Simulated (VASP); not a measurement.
YSb:

```
Sb Y
1.0
     0.00000    3.09500    3.09500
     3.09500    0.00000    3.09500
     3.09500    3.09500    0.00000
Sb Y
1 1
Direct
  0.00000 0.00000 0.00000
  0.50000 0.50000 0.50000
```

Base run:

```yaml
Program: VASP 6.6.1
Functional: SCAN
Potentials_or_basis: VASP PAW PBE potentials, release 64 (Sb, Y_sv)
Cutoff: 520 eV
k_mesh: 6 × 6 × 6
Occupations: fermi-dirac, width 0.05 eV
Spin: spin-orbit coupling, no magnetisation
```

Its results: pressure 0.0 GPa.

Q: The run is repeated on the same cell with these changes: functional from SCAN to r2SCAN; further incar settings from ALGO = Normal; EDIFF = 1e-06; NBANDS = 28 to ALGO = Normal; EDIFF = 1e-07; NBANDS = 28. What comes out?

A: Pressure 0.7 GPa.

Caveats: the PAW data sets were made with another functional, which shifts forces and pressure a little.

Cost: of two timed runs behind this (inputs of 2 atoms), the shorter needed 21 min of wall time and the longer 23 min, on one MPI rank of Intel Xeon 6975P-C (Granite Rapids). The hosts were shared with other jobs, which can slow a run.
